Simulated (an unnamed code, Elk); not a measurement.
# Where the states of Cu lie

```yaml
crystal:
  lattice:
    - [0.00000, 1.80750, 1.80750]
    - [1.80750, 0.00000, 1.80750]
    - [1.80750, 1.80750, 0.00000]
  atoms:
    - { symbol: Cu, position: [0.00000, 0.00000, 0.00000] }
```

The cell is COD entry 5000216, as deposited and not checked against the literature; nothing was relaxed.

Computed with Elk 11.2.3 with local patches, DFT, TB-mBJ exchange potential with LDA correlation, all-electron APW+lo, Dirac cores, scalar-relativistic bands.

Sampling and basis: a Γ-centred 16×16×16 k mesh, Fermi–Dirac smearing of 0.0544 eV, R·Kmax = 8 on the mean sphere radius, lmax = 10, no spin polarisation; the unnamed code's LAPW agrees with Elk's plain run of this crystal in finding no gap (where the two part, Elk's levels and gaps are left out).

States per eV and cell, averaged over 0.4 eV, from -9.0 to 6.6 eV, with energies (bin centres) from the Fermi level; empty bins are left out. The partial columns, the largest 4 alone, are parts inside the muffin-tin spheres by angular momentum, or the part between the spheres (interstitial), summed over atoms of an element.

```tsv
E (eV)	total	Cu d	interstitial	Cu p	Cu s
-8.9	0.02	0.00	0.01	0.00	0.01
-8.5	0.05	0.00	0.02	0.00	0.02
-8.1	0.07	0.00	0.03	0.00	0.03
-7.7	0.09	0.00	0.04	0.00	0.04
-7.4	0.11	0.00	0.05	0.01	0.05
-7.0	0.13	0.01	0.06	0.01	0.05
-6.6	0.15	0.01	0.07	0.01	0.06
-6.2	0.19	0.02	0.08	0.02	0.07
-5.8	0.25	0.05	0.10	0.02	0.08
-5.4	0.39	0.13	0.13	0.03	0.09
-5.0	0.94	0.55	0.22	0.05	0.12
-4.7	1.71	1.24	0.30	0.06	0.11
-4.3	2.31	1.90	0.29	0.06	0.05
-3.9	2.39	2.07	0.24	0.07	0.01
-3.5	3.28	2.91	0.26	0.08	0.02
-3.1	3.93	3.56	0.25	0.08	0.03
-2.7	3.61	3.38	0.16	0.05	0.02
-2.3	3.86	3.71	0.10	0.03	0.01
-2.0	3.19	3.11	0.06	0.02	0.01
-1.6	0.72	0.64	0.04	0.02	0.02
-1.2	0.32	0.21	0.05	0.03	0.03
-0.8	0.30	0.17	0.06	0.04	0.03
-0.4	0.30	0.14	0.07	0.05	0.03
0.0	0.28	0.12	0.08	0.06	0.03
0.4	0.28	0.11	0.08	0.06	0.03
0.7	0.27	0.10	0.08	0.06	0.03
1.1	0.25	0.08	0.08	0.06	0.03
1.5	0.25	0.07	0.08	0.07	0.02
1.9	0.25	0.07	0.09	0.07	0.02
2.3	0.24	0.06	0.09	0.07	0.02
2.7	0.22	0.05	0.08	0.07	0.02
3.1	0.19	0.05	0.07	0.06	0.01
3.4	0.17	0.04	0.07	0.06	0.01
3.8	0.17	0.04	0.06	0.05	0.01
4.2	0.19	0.05	0.07	0.05	0.03
4.6	0.23	0.06	0.07	0.04	0.06
5.0	0.24	0.06	0.07	0.04	0.06
5.4	0.25	0.06	0.08	0.04	0.06
5.8	0.28	0.06	0.09	0.06	0.06
6.1	0.29	0.06	0.10	0.07	0.05
6.5	0.28	0.06	0.10	0.07	0.04
```

Which of the resolved shells contributes most within 0.3 eV of the Fermi level?

Cu d, with 42 % of all states there; Cu p follows with 20 %.

Where is the centre of the filled Cu d states between -15 eV and the top of the filled states?

-3.04 eV from the Fermi level.

Wall-clock times: unnamed code, 33 s on one thread of Intel Xeon Platinum 8259CL (Skylake/Cascade Lake). Each time covers all that its run computed. The hosts were shared, so the times are rough. The unnamed code was a development build.
